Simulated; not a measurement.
All numbers below come from DFT PBE, scalar-relativistic, plane waves, PAW. All cells share a 420 eV cutoff and Γ-centred k meshes spaced at most about 0.3 Å⁻¹ (about 0.25 or finer for metals, 2π included). Spin is collinear in cells that carry moments; the others ran without spin or lost their moments.

Each guess is relaxed in cell and atoms at zero pressure, on a coarse mesh first where it starts far from rest and then on a converged one. The steps can't lower the symmetry of the start, but it can rise. Energies are static (0 K, no zero-point motion).

Two unrelaxed guesses for WCl2:

A.

```
CELL_PARAMETERS angstrom
3.84931 0.00000 0.00000
0.00000 3.84931 0.00000
0.00000 0.00000 8.47670
ATOMIC_POSITIONS crystal
W 0.00000 0.50000 0.71304
W 0.50000 0.00000 0.28696
Cl 0.00000 0.00000 0.00000
Cl 0.50000 0.50000 0.00000
Cl 0.00000 0.50000 0.36544
Cl 0.50000 0.00000 0.63456
```

B.

```
CELL_PARAMETERS angstrom
4.89369 0.00000 0.00000
0.00000 4.89369 0.00000
0.00000 0.00000 3.00904
ATOMIC_POSITIONS crystal
W 0.00000 0.00000 0.00000
Cl 0.50000 0.00000 0.50000
Cl 0.00000 0.50000 0.50000
```

Question: Where do they end, and which end is lower?

Answer: A ends lower, by 82 meV/atom. A: P4/nmm at 20.9 Å³/atom → P4/mmm at 20.1 Å³/atom; B: P4/mmm at 24.0 Å³/atom → P4/mmm at 19.6 Å³/atom. Counting Cl atoms around W (those within 1.25 times the shortest such distance or 1.15 times the sum of covalent radii; a plus sign parts nearer from farther groups), the end of A has W 2+4 and the end of B has W 8. End of A. Conventional cell: a = 3.608 Å, c = 4.629 Å. Around W lie 2 Cl at 2.31 Å and 4 Cl at 2.55 Å; Cl on its first site is surrounded by 4 W at 2.55 Å; around Cl on its second site lie 2 W at 2.31 Å. End of B. Conventional cell: a = 4.494 Å, c = 2.909 Å. W is surrounded by 8 Cl at 2.68 Å and 2 W at 2.91 Å; Cl has 4 W at 2.68 Å, 2 Cl at 2.91 Å and 4 Cl at 3.18 Å.

Ends held by symmetry can be saddle points. Neither end is the lowest form computed: that has space group Cmce (No. 64), is reached from a Materials Project cell and lies 1.19 eV/atom below the better end. Even the lowest of the cells shown lies +0.41 eV/atom against the elements. These runs have no spin–orbit coupling, which can matter for W. The magnetic state reached may not be the lowest. Some candidate types were left out of the draw beforehand, so a known form may be missing.
